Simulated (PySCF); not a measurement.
## AlAs under changes of volume

One of the cells (22.675 Å³/atom); the others are scaled copies at fixed shape and fractional positions:

```xyz
2
Lattice="0.0000 2.8304 2.8304 2.8304 0.0000 2.8304 2.8304 2.8304 0.0000" Properties=species:S:1:pos:R:3 pbc="T T T"
As    4.2456    4.2456    4.2456
Al    0.0000    0.0000    0.0000
```

```yaml
Program: PySCF 2.14.0
Functional: LDA
Potentials_or_basis: DZVP-MOLOPT-SR/GTH-PBE (potentials made for PBE)
k_mesh: 6 × 6 × 6
Occupations: fermi-dirac, width 0.05 eV
Spin: no spin polarisation
```

```csv
volume (Å³/atom),energy over the lowest point (meV/atom),gap on the mesh (eV)
21.314,52.78,1.28
21.768,?,?
22.221,17.04,1.37
22.675,6.97,1.41
23.128,1.43,1.45
23.582,0.00,1.49
24.035,2.29,1.52
```

Question: What does the run at 21.768 Å³/atom give?

Answer: Energy over the lowest point 32.14 meV/atom; gap on the mesh 1.33 eV.

Worked out: A Birch-Murnaghan fit of order 3 (a polynomial in V^(-2/3)) to the other rows has its minimum at 23.52 Å³/atom with B0 = V·E''(V) = 69 GPa and B' = 4.1. It gives 32.12 meV/atom at 21.768 Å³/atom, against the run's 32.14. A straight line through the other rows of the gap, of slope 2.01 eV per unit of ln V, gives 1.33 eV, against the run's 1.33.

Energies are extrapolated to zero smearing.

Caveats: the potentials were made for another functional, which shifts forces and pressure; the basis of atomic orbitals isn't converged, which shifts pressures, moduli and gaps.

A mesh can miss the band edges. Spin-orbit coupling on As is left out.

Run times: 7 timed runs behind this (inputs of 2 atoms) took 42 to 66 s of wall time each (median 57 s), on 4 threads of Intel Xeon at 2.5 GHz (Skylake/Cascade Lake). The hosts were shared with other jobs.
